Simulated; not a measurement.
# NaHO: reading a single point

```
O Na H
1.0
     3.39667    0.00000    0.00000
     0.00000    3.39074    0.00000
    -2.03608    0.00000    5.64615
O Na H
2 2 2
Cartesian
  0.0949 0.8477 1.2817
  1.2657 2.5431 4.3645
  -0.6010 0.8477 4.6807
  1.9616 2.5431 0.9655
  -0.6025 0.8477 2.1794
  1.9631 2.5431 3.4667
```

Level: r2SCAN, no spin polarisation; 500 eV; 8×7×5 Γ-centred mesh; fermi-dirac occupations (width 0.0246 eV); the program, fixed geometry.

**Electronic structure.** The gap is 2.52 eV, direct at the points sampled.
**Band edges.** Within 0.7 eV of the edges, the states project mainly on O p (97 %) below the gap and on Na s (37 %), O p (23 %) and H s (19 %) above it.
**Charges.** Bader charges in e: Na +0.87, H +0.36, O -1.23. In the mean Na gives up most and O takes most.
**Stress.** The pressure is -9.0 GPa (compression positive), so with the atoms held at these fractions the cell would first shrink; the forces are large, so a full relaxation may end otherwise. The principal stresses -36.2, 2.1, 7.1 GPa differ, so its shape would change too.
**Formation energy.** -1.06 eV an atom against the elements' usual phases (free molecules for gases, crystals otherwise, with no correction for O₂ or N₂), so it is bound against them; other compounds may still compete. Relaxing would lower it.

Origin: a database entry at a rescaled volume. Caveats: forces this large suggest misplaced atoms in the database entry; atoms or cell far from equilibrium.

The run behind this (6 atoms in its input) took 70 s on one thread (processor not recorded). The program was a development build.
